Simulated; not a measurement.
**YPb3, one cell by several methods**

```
CELL_PARAMETERS angstrom
4.82300 0.00000 0.00000
0.00000 4.82300 0.00000
0.00000 0.00000 4.82300
ATOMIC_POSITIONS crystal
Y 0.00000 0.00000 0.00000
Pb 0.00000 0.50000 0.50000
Pb 0.50000 0.00000 0.50000
Pb 0.50000 0.50000 0.00000
```

Atom numbers follow the list: Y1, Pb2, Pb3, Pb4.

The cell is COD entry 1523308, as deposited and not checked against the literature; nothing was relaxed.

Spin polarisation is left out, and whether a magnetic state lies lower isn't shown here.

Spin–orbit coupling is left out, though it moves levels of the heavy atoms by tenths of an eV or more.

All numbers are computed: DFT, PBE, PAW with the program's default frozen-core files, scalar-relativistic; DFT, PBE, all-electron PAW with datasets made for the crystal, scalar-relativistic; DFT, PBE, all-electron LAPW, scalar-relativistic.

For PAW: a Γ-centred 8×8×8 k mesh, Fermi–Dirac smearing of 0.08 eV, cutoff 420 eV, no spin polarisation. The crystal-made all-electron datasets (AE datasets) take a cutoff of 260 eV at this cell. LAPW targets a basis error of 0.5 meV/atom. The runs share mesh, smearing and spin set-up. Plane-wave (PAW) pressures include the program's estimate of the Pulay term.

Stress and pressure are positive in compression.

No spin–orbit coupling: at heavy atoms the gradients can be off by tens of per cent for that reason.

In a metal, gradients converge slowly with the k mesh: the values move by tens of per cent from one mesh to another, at times in sign, so only the comparison on one mesh counts.

Levels count from the Fermi level.

| quantity | PAW | AE datasets | LAPW |
| --- | --- | --- | --- |
| pressure (GPa) | 2.57 | 2.58 | 2.58 |
| highest filled level at M (eV) | -1.090 | -1.089 | -1.089 |
| lowest empty level at M (eV) | 0.234 | 0.234 | 0.234 |
| highest filled level at X (eV) | -0.053 | -0.053 | -0.053 |
| lowest empty level at X (eV) | 0.939 | 0.940 | 0.940 |
| highest filled level at Γ (eV) | -2.843 | -2.843 | -2.843 |
| lowest empty level at Γ (eV) | 1.373 | 1.373 | 1.373 |
| field gradient Vzz at Pb2 (10²¹ V/m²) | 32.03 | 32.14 | – |

Cost: 3 timed runs behind this (inputs of 4 atoms) took 23 s to 2 min of wall time each, on one thread (processor not recorded). The program was a development build.
